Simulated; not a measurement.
# SCF questions for MnS2

MnS2 is taken as an experimental structure (space group Pa-3), 12 atoms in the cell. Source: COD entry 9008044; the sample's temperature and pressure aren't taken into account, and it need not be the stable phase.

```xyz
12
Lattice="6.0970 0.0000 0.0000 0.0000 6.0970 0.0000 0.0000 0.0000 6.0970" Properties=species:S:1:pos:R:3 pbc="T T T"
Mn    0.0000    0.0000    0.0000
Mn    3.0485    0.0000    3.0485
Mn    3.0485    3.0485    0.0000
Mn    0.0000    3.0485    3.0485
S     2.4461    2.4461    2.4461
S     0.6024    3.6509    5.4946
S     5.4946    0.6024    3.6509
S     3.6509    5.4946    0.6024
S     3.6509    3.6509    3.6509
S     5.4946    2.4461    0.6024
S     0.6024    5.4946    2.4461
S     2.4461    0.6024    5.4946
```

Atoms are numbered from 1 in the order listed.

Computed with a development build ahead of 0.2.0, DFT, PBE+U, PAW, plane waves, scalar-relativistic.

```json
{
 "Hubbard term (Dudarev form)": "U − J = 4.9 eV on Mn d, on Löwdin-orthonormalised all-electron atomic orbitals",
 "Plane-wave cutoff": "420 eV",
 "k-point mesh": "3×3×3 (Γ-centred)",
 "Occupations": "Fermi–Dirac smearing, 0.05 eV",
 "Spin": "collinear, starting moments Mn1 4.50, Mn2 4.50, Mn3 4.50, Mn4 4.50 μB"
}
```

Site moments are integrals over atomic spheres and don't add up to the total.

The starting density is a sum of atomic densities. β is the mixing step of the charge; the magnetisation has a step of its own, which the program sets unless it is named.

A static U favours moments and orbital order; the result depends on U and need not be the measured state. Only one magnetic start was run, with no search, so the state need not be the lowest.

Default run: converged in 9 iterations, ferromagnetic, site moments Mn1 4.48, Mn2 4.48, Mn3 4.48, Mn4 4.48 μB, total 20.00 μB per cell, a gap of 0.97 eV on the k-mesh. The search for lower states is off, and runs that name a mixer don't switch to direct minimisation.

Q: Change to Broyden, β 0.7, preconditioner Resta (limit 80 iterations). Does it converge, and to what?

A: Converged in 13 iterations: the same free energy.

Q: Change to MSR1 mixing, preconditioner none (limit 80 iterations). Does it converge, and to what?

A: Converged in 9 iterations: the same free energy.

Q: Outcome with linear mixing, β 0.7, no preconditioner (limit 80 iterations)?

A: Cut off at the time limit after 68 iterations. The run falls into a cycle of 2 steps and the residual stays around 1e+04 eV: the moment flips between about 0.14 and 4.00 μB, as each step overshoots and the next one undoes it.

Q: What happens with linear mixing, β 0.2, no preconditioner (limit 80 iterations)?

A: Converged in 39 iterations: the same free energy.

Q: Rank these settings by the iterations they needed, fewest first.
A. MSR1 mixing, preconditioner none
B. Broyden, β 0.9, history 8, no preconditioner
C. Broyden, β 0.7, preconditioner Resta
D. linear mixing, β 0.2, no preconditioner

A: A (9), B (11), C (13), D (39).

Command:
```sh
dft run input.yaml --threads 2 --pin off --max-ram 5120MiB --backend cpu --events-out ev --progress --plain --runs-dir out
```

Machine: 2 threads of Arm Neoverse V2, with other jobs on the host.

Q: Estimate the wall time and peak memory of the default run on this machine.

A: 4.9 s, 0.65 GiB (9 iterations, 4 k-points after symmetry).
